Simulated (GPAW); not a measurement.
## MgSi in GPAW: the effect of target pressure

The system is MgSi.

```
Si Mg
1.0
     2.90839    0.00000    0.00000
     0.00000    2.90839    0.00000
     0.00000    0.00000    4.10343
Si Mg
1 1
Direct
  0.50000 0.50000 0.50000
  0.00000 0.00000 0.00000
```

The cell comes from a database or a generator and needn't be the stable form of this composition.

Alike in all runs:

```yaml
Program: GPAW 26.7.0
Task: relaxation of cell and atoms
Functional: PBEsol
Potentials_or_basis: PAW data sets generated in the run's folder for this functional
Cutoff: 800 eV
Basis: pw
k_mesh: 8 × 8 × 6
Occupations: fermi-dirac, width 0.05 eV
Spin: no spin polarisation
```

Each run relaxes the cell or the atoms first.

```tsv
target pressure	target pressure	relaxed volume (Å³/atom)
0 GPa	-	16.95
2 GPa	2 GPa	16.47
5 GPa	5 GPa	15.90
10 GPa	10 GPa	?
20 GPa	20 GPa	13.90
30 GPa	30 GPa	12.99
```

**Question.** What does the run with target pressure 10 GPa give?

**Answer.** Relaxed volume 15.11 Å³/atom.

Worked out: In Murnaghan's law V^(-B') rises as a straight line in P. The other rows fit best with B' = 3.2, V0 = 16.93 Å³/atom and B0 = 72 GPa, which gives 15.10 Å³/atom at 10 GPa, against the run's 15.11.

Caveats: the real-space grid changes only in steps as the cell moves; the volume moved by over 15 % at a fixed basis, so the end points are rough (some runs).

Time and hardware: 6 timed runs behind this (PBEsol cell relaxation; inputs of 2 atoms) took 68 s to 2.4 min of wall time each (median 89 s), on one thread of Arm Neoverse V1. The hosts were shared, so the times are rough.
